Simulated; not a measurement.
Crystal: NbAs.

```
Nb As
1.0
    -1.72585    1.72585    5.84000
     1.72585   -1.72585    5.84000
     1.72585    1.72585   -5.84000
Nb As
2 2
Direct
  0.50000 0.00000 0.50000
  0.75000 0.75000 0.00000
  0.91600 0.41600 0.50000
  0.16600 0.16600 0.00000
```

Base run:

- Program: an electronic-structure code
- Functional: r2SCAN
- Potentials or basis: all-electron LAPW, scalar-relativistic
- Cutoff: 247 eV
- Density cutoff: 987 eV
- Basis error allowed: 0.002 eV/atom
- k mesh: 11 × 11 × 11
- Occupations: fermi-dirac, width 0.05 eV
- Spin: no spin polarisation

Its results: pressure 1.9 GPa; largest force 0.280 eV/Å.

Q: After a change of settings the same cell gave: pressure 3.3 GPa; largest force 0.298 eV/Å. Which change was it?
A. functional from r2SCAN to PBE
B. functional from r2SCAN to PBEsol
C. functional from r2SCAN to PBEsol; potentials or basis from all-electron LAPW, scalar-relativistic to all-electron LAPW, non-relativistic
D. functional from r2SCAN to PBEsol; potentials or basis from all-electron LAPW, scalar-relativistic to all-electron LAPW, inner shells corrected to Dirac's equation

A: A.

Not every run made on this cell is shown here.

Timing: 13 timed runs behind this (inputs of 4 atoms) took 66 s to 4.2 min of wall time each (median 2.4 min), on 2 threads of Arm Neoverse V1 or Arm Neoverse V2. The hosts were shared with other jobs. The program was a development build.
